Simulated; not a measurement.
# CdBr2: distorted cells

Computed with an electronic-structure code, DFT PBEsol, scalar-relativistic, plane waves, PAW.

Cutoff 420 eV; k points 9×9×9 on the computed 3-atom cell (Γ-centred); Gaussian smearing, width 0.02 eV; no spin polarisation.

Reference cell:

```yaml
crystal:
  lattice:
    - [1.97500, 1.14027, 6.22333]
    - [-1.97500, 1.14027, 6.22333]
    - [0.00000, -2.28053, 6.22333]
  atoms:
    - { symbol: Cd, position: [0.00000, 0.00000, 0.00000] }
    - { symbol: Br, position: [0.25000, 0.25000, 0.25000] }
    - { symbol: Br, position: [0.75000, 0.75000, 0.75000] }
```

Each variant moves atoms of this cell by the vectors given, if any (Å), and then applies a symmetric strain (tensor components, Cartesian axes). The reference cell isn't relaxed at this level. Energies are per atom at zero smearing, counted from the lowest variant. Pressure is positive in compression.

1. strain (xx yy zz yz xz xy, %) 0.93 0.93 -0.57 0.00 0.00 0.00; moves: Br2 (0.000, 0.000, 0.306); Br3 (0.000, 0.000, -0.306)
2. no strain; moves: Cd1 (0.000, 0.000, 0.045)
3. no strain; moves: Br3 (0.225, 0.000, 0.000)
4. strain (xx yy zz yz xz xy, %) 1.96 1.96 -7.04 0.00 0.00 0.00; moves: Br2 (0.000, 0.000, -0.306); Br3 (0.000, 0.000, 0.306)

```json
{"result": "A", "ΔE (meV/atom)": "0.0", "P (GPa)": "0.64", "largest force (eV/Å)": "0.29", "gap on mesh (eV)": "2.73"}
{"result": "B", "ΔE (meV/atom)": "192.4", "P (GPa)": "9.55", "largest force (eV/Å)": "2.11", "gap on mesh (eV)": "3.14"}
{"result": "C", "ΔE (meV/atom)": "12.5", "P (GPa)": "1.05", "largest force (eV/Å)": "0.45", "gap on mesh (eV)": "2.69"}
{"result": "D", "ΔE (meV/atom)": "139.0", "P (GPa)": "-2.52", "largest force (eV/Å)": "1.56", "gap on mesh (eV)": "1.68"}
```

Question: Which variant gave which result?

Answer: A is 2, B is 1, C is 3, D is 4.

An odd mesh misses points on the zone edge, so a gap read on it can be too wide.

Time and hardware: 4 timed runs behind this (PBEsol single point; inputs of 3 atoms) needed 13 to 86 s of wall time each, on one thread (processor not recorded). Launch command: `dft run input.yaml --threads 1 --pin off --max-ram 1331MiB --backend cpu --events-out ev --progress --plain --runs-dir out`. The program was a development build.
